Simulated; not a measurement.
# BaH2: the effect of functional

Crystal: BaH2.

```
Ba H
1.0
     4.46203    0.00000    0.00000
    -2.23101    3.86423    0.00000
     0.00000    0.00000    6.05529
Ba H
2 4
Direct
  0.33333 0.66667 0.25000
  0.66667 0.33333 0.75000
  0.00000 0.00000 0.00000
  0.00000 0.00000 0.50000
  0.66667 0.33333 0.25000
  0.33333 0.66667 0.75000
```

The cell comes from a database or a generator and needn't be the stable form of this composition.

Alike in all runs:

| Item | Value |
| --- | --- |
| Program | unnamed code |
| Task | band structure |
| Potentials or basis | built-in PAW |
| Cutoff | 420 eV (not typed: the program's choice for these potentials) |
| k mesh | 7 × 7 × 5 |
| Occupations | fermi-dirac, width 0.05 eV |
| Spin | no spin polarisation |

```tsv
functional	gap on the mesh (eV)	pressure (GPa)
LDA	1.68	-3.5
PBE	?	?
PBEsol	1.78	-2.3
```

What does the run with functional PBE give?

gap on the mesh 1.99 eV; pressure -0.5 GPa.

Caveats: the k mesh misses the band edges, so the gap on the mesh is wider than the one along the path; spin-orbit coupling is left out, which moves the levels of the heavy elements; the PAW data sets come from PBE, with cores solved anew for the run's functional, which leaves a small shift of forces and pressure (some runs).

Wall times with 6 atoms in the input: PBE band structure, 6.7 s on 2 threads of Arm Neoverse V2; PBEsol band structure, 6.7 s on 2 threads of Arm Neoverse V2; LDA band structure, 14 s on one thread of Intel Xeon at 2.3 GHz. The times give a sense of scale, and aren't a controlled comparison. The hosts were shared, and the program was a development build.
